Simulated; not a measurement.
Input of a run:

Contents of input.yaml:

```yaml
crystal:
  lattice:
    - [2.98806613, 0.0, 0.0]
    - [0.0, 2.98806613, 0.0]
    - [0.0, 0.0, 2.98806613]
  atoms:
    - { symbol: Ni, position: [0.0, 0.0, 0.0], spin: 1.0 }
    - { symbol: Ti, position: [0.5, 0.5, 0.5], spin: 1.0 }
hamiltonian:
  xc: revpbe
  pseudopotentials: { kind: paw }
  dispersion: d3bj
magnetization:
  spin_polarized: true
kpoints:
  mp_grid: { grid: [9, 9, 9] }
scf:
  occupations: { method: fermi_dirac, width: 0.05 }
output:
  forces: true
  stress: true
relax:
  f_tol: 0.01
  max_steps: 40
  cell: { stress_tol: 0.05 }
```

Potentials or basis: built-in PAW.

Command:

```bash
$ dft run input.yaml --threads 2 --pin off --max-ram 5632MiB --backend cpu --events-out ev --progress --plain --runs-dir out
```

Q: Estimate the relaxed volume.

A: 12.84 Å³/atom.

Q: What does it give for the relaxed cell?

A: a = 2.950 Å, b = 2.950 Å, c = 2.950 Å, α = 90.00°, β = 90.00°, γ = 90.00°.

Q: What does it give for the space group after relaxing (to 0.05 Å)?

A: Pm-3m (No. 221).

The path:
```
step  energy change (eV)  largest force (eV/Å)  volume (Å³)
   1              0.0000                0.0000        26.68
   2             -0.0205                0.0000        25.72
   3             -0.0206                0.0000        25.67
   4             -0.0202                0.0000        25.67
```

Caveat: the plane-wave basis is chosen anew once the cell has moved, so the energies of steps on either side of that aren't comparable; the PAW data sets come from PBE, with cores solved anew for the run's functional, which leaves a small shift of forces and pressure; the starting moments weren't kept.

The revPBE+D3(BJ) cell relaxation behind this (2 atoms in its input) took 3.9 s of wall time on 2 threads of Intel Xeon 6975P-C (Granite Rapids), with a peak memory of 0.36 GiB. The host was shared, and the program was a development build.
